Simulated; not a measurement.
# ZnO: Ba on a Zn site

All numbers are calculated (PBEsol, no spin polarisation, no spin-orbit coupling; PAW set soft_2, 420 eV, k-mesh 2×2×2 shifted by half a step), not measured.

The relaxed host crystal (Kohn–Sham gap 0.70 eV):

```xyz
4
Lattice="3.2305 0.0000 0.0000 -1.6153 2.7977 0.0000 0.0000 0.0000 5.2139" Properties=species:S:1:pos:R:3 pbc="T T T"
Zn    1.6153    0.9326    2.6103
Zn    0.0000    1.8651    0.0033
O     1.6153    0.9326    4.5866
O     0.0000    1.8651    1.9796
```

Supercell of 36 atoms, rows of the matrix [[1,2,1],[-2,-1,1],[1,-1,1]] times the cell vectors; Ba on a Zn site at (0.667, 0.333, 0.501) in fractions of the cell above. Atoms are relaxed at the host's cell.

Distances from the Ba atom (Å), by shell of the perfect crystal:

| shell | perfect crystal | relaxed, charge 0 |
| --- | --- | --- |
| 4 O | 1.97 | 2.40 (2.39 to 2.42) |
| 12 Zn | 3.22 (3.21 to 3.23) | 3.30 (3.26 to 3.39) |
| 1 O | 3.24 | 3.30 |

```
charge  gap of the cell on the mesh (eV)           carriers
     0                              2.06  none in the bands
```

On this mesh the host's own supercell has a gap of 1.98 eV.

Formation energy of the neutral defect: -0.80 eV, taking atoms from and to the elements' standard states (no corrections for gases), so it belongs to those chemical potentials alone.

A negative value doesn't mean that the atoms enter by themselves: with the elements as reservoirs, compounds of them would form first.

Relaxed cell at charge 0:

```
ZnO Ba_Zn charge 0
1.0
     0.0000    5.5954    5.2139
    -4.8458   -2.7977    5.2139
     4.8458   -2.7977    5.2139
Ba Zn O
1 17 18
Direct
  0.2825 0.6158 0.6158
  0.6141 0.6109 0.2746
  0.2776 0.2746 0.9474
  0.2776 0.9474 0.2746
  0.6141 0.2746 0.6109
  0.9413 0.6109 0.9474
  0.9434 0.2768 0.2768
  0.6088 0.9421 0.9421
  0.9413 0.9474 0.6109
  0.2183 0.5517 0.2083
  0.5680 0.5581 0.9013
  0.2183 0.2083 0.5517
  0.2248 0.9013 0.9013
  0.5547 0.2203 0.2203
  0.8750 0.5517 0.5517
  0.8869 0.2203 0.8881
  0.5680 0.9013 0.5581
  0.8869 0.8881 0.2203
  0.4375 0.7708 0.7708
  0.7312 0.7407 0.4023
  0.4073 0.4023 0.0646
  0.4073 0.0646 0.4023
  0.7312 0.4023 0.7407
  0.0690 0.7407 0.0646
  0.0714 0.4047 0.4047
  0.7378 0.0711 0.0711
  0.0690 0.0646 0.7407
  0.3576 0.6910 0.2939
  0.6896 0.6857 0.0229
  0.3576 0.2939 0.6910
  0.3523 0.0229 0.0229
  0.6809 0.3485 0.3485
  0.9606 0.6910 0.6910
  0.0152 0.3485 0.0142
  0.6896 0.0229 0.6857
  0.0152 0.0142 0.3485
```

Caveats: semilocal functionals make gaps too small, which shifts levels too; small supercell, so energies and levels can be off by tenths of an eV; the atoms kept the symmetry of the start, so a distorted state could lie lower.

Ba replaces Zn as an isovalent cation: both supply two electrons to the oxygen framework, which fits the absence of carriers in the neutral cell. The main effect is one of size. The four nearest oxygens move out from 1.97 to 2.40 Å, whereas the surrounding Zn shell shifts only from 3.22 to 3.30 Å, so the misfit is taken up largely by displaced oxygens and bent Zn–O–Ba links. Even so, the Ba–O bonds remain shorter than in rocksalt BaO, which suggests that the large ion is still under compression. The fifth oxygen, at 3.30 Å, is at most weakly bound.

The negative formation energy probably reflects the much stronger affinity of Ba than of Zn for oxygen, which outweighs the elastic cost when metallic Ba is exchanged for metallic Zn. It is no sign of a good size match. The slightly larger gap on the mesh doesn't establish a widening of the fundamental gap, since the shifted mesh misses the zone-centre band edges.

Cost: 4 of the runs behind this (inputs of 4 to 36 atoms) needed 1.8 to 40 s of wall time each, on 8 threads of Arm Neoverse V1. For example: PBEsol cell relaxation (4 atoms), 3.8 s; PBEsol single point (36 atoms), 5.2 s; PBEsol relaxation (36 atoms), 40 s. Launch command: `dft run input.yaml --threads 8 --pin off --max-ram 16384MiB --backend cpu --events-out ev --progress --plain --runs-dir out`. This isn't a like-for-like benchmark. The machines were shared, so the times are rough. The program was a development build.
